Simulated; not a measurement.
A run on ZrS3 that went wrong

The input below was meant for crystalline ZrS3, with PBE, plane waves and PAW.

```yaml
crystal:
  lattice:
    - [5.1784842734, 0.0, 0.0]
    - [0.0, 3.65162466, 0.0]
    - [-1.1882176588, 0.0, 9.120816197]
  atoms:
    - { symbol: Zr, position: [0.28475845, 0.75, 0.65178673] }
    - { symbol: Zr, position: [0.71524155, 0.25, 0.34821327] }
    - { symbol: S, position: [0.87426438, 0.75, 0.17590559] }
    - { symbol: S, position: [0.12573562, 0.25, 0.82409441] }
    - { symbol: S, position: [0.23786358, 0.25, 0.44720625] }
    - { symbol: S, position: [0.76213642, 0.75, 0.55279375] }
    - { symbol: S, position: [0.52338434, 0.25, 0.82381262] }
    - { symbol: S, position: [0.47661566, 0.75, 0.17618738] }
basis:
  ecutwfc: 110
kpoints:
  mp_grid: { grid: [6, 8, 4] }
hamiltonian:
  xc: pbe
scf:
  occupations: { method: gaussian, width: 0.02 }
  max_iter: 72
output:
  forces: true
  stress: true
  eigenvalues: true
```

Command:

```bash
dft run input.yaml --threads 2 --pin off --max-ram 5120MiB --backend cpu --events-out ev --progress --plain --runs-dir out
```

From the log (HF is the Harris–Foulkes energy, dr2 the density residual in eV):

```text
Warning: basis.ecutwfc = 110 eV is below the records' recommended 420 eV, and the density's cutoff is lower with it unless basis.ecutrho_ratio is high enough to keep the records' density cutoff: compare with a run at a higher cutoff
Pseudopotential: Zr, paw, valence charge 12, recommended cutoff 420 eV (normal)
Pseudopotential: S, paw, valence charge 6, recommended cutoff 420 eV (normal)
Crystal: 8 atoms, lattice volume = 172.474 Å³
Basis set: ecut = 110 eV, 461 PW (Γ), exchange–correlation on 36×30×64 points (8 copies of the dense FFT grid, shifted against one another)
Bands: 38, of which v1, the nominal top of the filled ones, is band 30 counted from 1 (29 counted from 0)
Symmetry: 4 space group operations
Space group: P21/m (ITA 11), of the structure as read, at distance tolerance 5.6e-5 Å
k-points: 70 of 192
Initial density: superposition of atomic densities, corrected by the library's trained network
SCF iter   1: HF=-13731.518932 eV  Δρ=1.10e-1  dr2=1.70e1
SCF iter   2: HF=-13725.911255 eV  Δρ=5.89e-2  dr2=4.05e0
SCF iter   3: HF=-13723.966143 eV  Δρ=5.72e-3  dr2=3.75e-2
automatic band count: iteration 3 solves 37 bands in place of 38: the levels show a gap, and the empty bands left out lie too high to hold charge; the band table lists the bands solved (type scf.n_extra_bands for more)
SCF iter   4: HF=-13723.954012 eV  Δρ=9.02e-4  dr2=1.92e-3
   ...
SCF iter   9: HF=-13723.966020 eV  Δρ=3.72e-5  dr2=2.33e-6
SCF iter  10: HF=-13723.966019 eV  Δρ=1.12e-5  dr2=1.98e-7
SCF iter  11: F=-13723.966019 eV  HF=-13723.966019 eV  Δρ=3.70e-6  dr2=2.06e-8
SCF 1 converged in 11 iterations: F = -13723.966019 eV  dr2 = 2.06e-8
SCF converged after 11 iterations
Free energy (F): -13723.966019 eV
E sigma→0 (E₀):  -13723.966019 eV
Fermi energy:    8.131430 eV
--- Forces (eV/Å), atoms counted from 1 ---
  atom   1  Zr    -0.00745371     0.00000000    -0.46608738
  atom   2  Zr     0.00745371     0.00000000     0.46608738
  atom   3  S      2.35466413     0.00000000    -1.05768606
  atom   4  S     -2.35466413     0.00000000     1.05768606
  atom   5  S      0.00340819     0.00000000    -1.37019359
  atom   6  S     -0.00340819     0.00000000     1.37019359
  atom   7  S      2.37838931     0.00000000     1.01969250
  atom   8  S     -2.37838931     0.00000000    -1.01969250
--- Stress (GPa, compression-positive) ---
        9.522822      -0.000000      -0.078019
       -0.000000      11.953543      -0.000000
       -0.078019      -0.000000      11.409201
  P = ⅓ Tr σ = 10.9619 GPa (109.619 kbar)
```

Task: The run converged, but its numbers aren't those of the intended crystal and state. Why?

Result: The fault is a cutoff far under the potentials' need. The plane waves can't represent the pseudo-wavefunctions. The cure is the recommended cutoff.

Fix (which also takes the iteration limit of the reference run):

```diff
 basis:
-  ecutwfc: 110
+  ecutwfc: 420
 scf:
-  max_iter: 72
```

Result of the mended run: a gap on the mesh of 1.15 eV, a largest force of 0.367 eV/Å. The faulty run's energy lay 8.24 eV per atom higher.

The mended run took 27 s on 2 threads of AMD EPYC (Zen 3), on a shared host, peak memory 0.67 GiB.